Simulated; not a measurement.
# La5Si15Ir5F: frames of a relaxation, F_i, charge +0, atoms relaxed at the host's cell

Computed with a plane-wave PAW code (scalar-relativistic, PAW set soft_2): PBE, no spin polarisation, 420 eV cutoff, k-mesh 3×3×3.

Positions in Å and forces in eV/Å; free energies count from the last frame.

```
26
Lattice="-6.450 2.150 4.945 2.150 6.450 -4.945 -2.150 -6.450 -4.945" Properties=species:S:1:pos:R:3:forces:R:3 pbc="T T T" step=1 dE=2.477eV
La   -2.150   -2.150   -4.958    0.013   -0.021    0.061
La   -4.300    0.000   -0.013   -0.008   -0.089    0.455
La   -2.191    2.115   -4.933    3.283    0.546   -0.320
La   -0.001   -0.022   -0.032   -2.902    0.531   -0.023
La   -4.300    4.300   -0.013   -0.003   -0.029    0.149
Si   -2.150    0.000   -2.350    1.199    0.012    0.572
Si   -4.300    2.150    2.594    0.020    0.186   -1.118
Si   -2.150    4.300   -2.350    0.107    0.000   -0.017
Si    0.000    2.150   -7.295   -0.176   -0.078    0.116
Si   -6.450    0.000   -2.350   -0.179   -0.101    0.161
Si   -6.450    0.000    2.594   -0.155   -0.074   -0.238
Si   -2.150    0.000   -7.295    0.054    0.005   -0.118
Si    0.000    2.150   -2.350   -0.026    0.073   -0.094
Si   -4.280    2.069   -2.324   -0.053    1.539    2.143
Si   -4.300   -2.150   -2.350    0.024   -0.484    0.347
Si   -6.450    2.150   -0.870   -0.037    0.039    0.089
Si   -2.150    2.150   -0.870    0.073   -0.092    0.157
Si    0.000    4.300   -5.814   -0.080   -0.122    0.104
Si   -6.450   -2.150   -0.870    0.054    0.619   -0.238
Si   -4.336   -0.013   -5.885    0.275   -1.498   -0.325
Ir   -6.450    2.150    1.524   -0.060   -0.055   -0.063
Ir   -4.300   -4.300   -3.421    0.073    0.145    0.016
Ir    0.000    4.300   -3.421    0.047   -0.030   -0.060
Ir   -4.310    4.273   -3.357    0.089    0.665   -0.224
Ir   -4.223   -0.022   -3.263   -1.426   -1.654   -1.791
F    -4.317    1.894   -4.680   -0.206   -0.031    0.262
```

```
26
Lattice="-6.450 2.150 4.945 2.150 6.450 -4.945 -2.150 -6.450 -4.945" Properties=species:S:1:pos:R:3:forces:R:3 pbc="T T T" step=5 dE=0.803eV
La   -2.094   -2.213   -4.884    0.010    0.099    0.004
La   -4.331   -0.005    0.113    0.044    0.129   -0.007
La   -1.998    2.199   -4.893    0.058   -0.236   -0.149
La   -0.127    0.057    0.098    0.085   -0.196   -0.187
La   -4.338    4.368   -0.036   -0.148   -0.116   -0.121
Si   -2.183    0.027   -2.326   -0.022    0.008   -0.071
Si   -4.314    2.602    2.363    0.068   -0.265    0.281
Si   -2.130    4.002   -2.353    0.022    0.216    0.018
Si    0.020    2.123   -7.274   -0.157    0.067    0.072
Si   -6.454    0.036   -2.309    0.012   -0.039   -0.022
Si   -6.404    0.008    2.619    0.097    0.097    0.025
Si   -2.258    0.013   -7.244    0.036    0.002   -0.048
Si    0.059    2.188   -2.282   -0.113    0.019   -0.099
Si   -4.361    2.139   -2.204    0.026   -0.316   -0.328
Si   -4.264   -2.116   -2.289    0.072    0.059   -0.045
Si   -6.486    2.138   -0.836   -0.070    0.010    0.065
Si   -2.186    2.100   -0.812    0.004   -0.003    0.023
Si    0.018    4.377   -5.823    0.022   -0.133    0.160
Si   -6.398   -2.081   -0.852   -0.062    0.164    0.087
Si   -4.286   -0.438   -5.903    0.081    0.849    0.133
Ir   -6.467    2.177    1.565    0.147   -0.121    0.182
Ir   -4.296   -4.265   -3.370   -0.254   -0.037    0.179
Ir    0.018    4.315   -3.412   -0.025   -0.009    0.122
Ir   -4.289    4.277   -3.370    0.065   -0.092   -0.065
Ir   -4.329   -0.060   -3.406    0.133   -0.072    0.515
F    -4.279    1.677   -5.230   -0.133   -0.088   -0.723
```

```
26
Lattice="-6.450 2.150 4.945 2.150 6.450 -4.945 -2.150 -6.450 -4.945" Properties=species:S:1:pos:R:3:forces:R:3 pbc="T T T" step=14 dE=0.000eV
La   -2.139   -2.184   -4.846    0.005   -0.001    0.008
La   -4.282    0.010    0.075    0.000    0.000   -0.003
La   -2.035    2.135   -4.841    0.002   -0.002    0.000
La   -0.118   -0.031    0.108   -0.002    0.004    0.001
La   -4.338    4.310   -0.022    0.000   -0.004   -0.003
Si   -2.185   -0.032   -2.289   -0.003    0.002   -0.001
Si   -4.304    2.441    2.292    0.004   -0.004   -0.003
Si   -2.136    4.144   -2.287   -0.004   -0.004    0.004
Si    0.023    2.114   -7.251   -0.002    0.007    0.001
Si   -6.454    0.082   -2.271    0.004   -0.004    0.000
Si   -6.381   -0.004    2.666    0.003   -0.001   -0.005
Si   -2.258   -0.020   -7.201    0.002   -0.002    0.000
Si    0.081    2.127   -2.249    0.005    0.002   -0.001
Si   -4.305    2.115   -2.319    0.000   -0.004    0.002
Si   -4.317   -2.189   -2.258   -0.001    0.005   -0.002
Si   -6.486    2.129   -0.823   -0.004    0.006    0.001
Si   -2.139    2.106   -0.822   -0.003    0.008    0.002
Si    0.000    4.285   -5.757   -0.002    0.000   -0.001
Si   -6.424   -1.925   -0.792   -0.004    0.004   -0.006
Si   -4.303   -0.293   -5.738    0.001   -0.008    0.001
Ir   -6.485    2.134    1.579   -0.002    0.007   -0.001
Ir   -4.276   -4.329   -3.367   -0.005   -0.004    0.004
Ir    0.010    4.271   -3.345   -0.004    0.000    0.000
Ir   -4.276    4.296   -3.363    0.004   -0.007   -0.005
Ir   -4.329   -0.065   -3.357   -0.001    0.004    0.001
F    -4.305    2.018   -5.874    0.004   -0.005    0.004
```

Wall time of the runs: PBE single point (25 atoms), 6.9 s; PBE cell relaxation (5 atoms), 27 s; PBE relaxation (26 atoms), 6.3 min. They ran on 8 threads of Arm Neoverse V1. Launch command: `dft run input.yaml --threads 8 --pin off --max-ram 14336MiB --backend cpu --events-out ev --progress --plain --runs-dir out`. This isn't a like-for-like benchmark. The machines were shared with other jobs. The program was a development build.
